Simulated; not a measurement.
Bulk crystal (TaAs2) after relaxation:

```yaml
crystal:
  lattice:
    - [4.71793, -1.70953, 0.00592]
    - [4.71793, 1.70953, 0.00592]
    - [-3.89428, 0.00000, 6.80403]
  atoms:
    - { symbol: Ta, position: [0.84300, 0.84300, 0.80451] }
    - { symbol: Ta, position: [0.15700, 0.15700, 0.19549] }
    - { symbol: As, position: [0.14044, 0.14044, 0.52755] }
    - { symbol: As, position: [0.85956, 0.85956, 0.47245] }
    - { symbol: As, position: [0.59455, 0.59455, 0.89266] }
    - { symbol: As, position: [0.40545, 0.40545, 0.10734] }
```

Miller indices refer to the conventional cell of C2/m (No. 12), a = 9.436 Å, b = 3.419 Å, c = 7.840 Å, α = 90.00°, β = 119.71°, γ = 90.00°.

The (001) slab of 12 planes, 13.2 Å thick with 15 Å of vacuum as cut; outer planes As (top) and As (bottom).

Level of theory: DFT PBE, scalar-relativistic, plane waves, PAW. Cutoff 420 eV; k points 11×8×1 on the computed 12-atom cell (Γ-centred); Gaussian smearing, width 0.10 eV; no spin polarisation. The cell repeats along c with a dipole correction in the vacuum.

Results for the unrelaxed slab:

```yaml
Surface_energy_mean_of_both_faces: 1.69 J/m²
Work_function: 5.60 eV
```

Spin–orbit coupling is left out, which can shift energies with elements as heavy as these.

Wall-clock times, where recorded: PBE single point (2 runs, 6 to 12 atoms), 33 s to 3.1 min each; PBE cell relaxation (6 atoms), 2 min. They ran on one thread of AMD EPYC 9R45 (Zen 5) or Arm Neoverse V2. Each time covers all that its run computed. The hosts were shared, so the times are rough. The program was a development build.
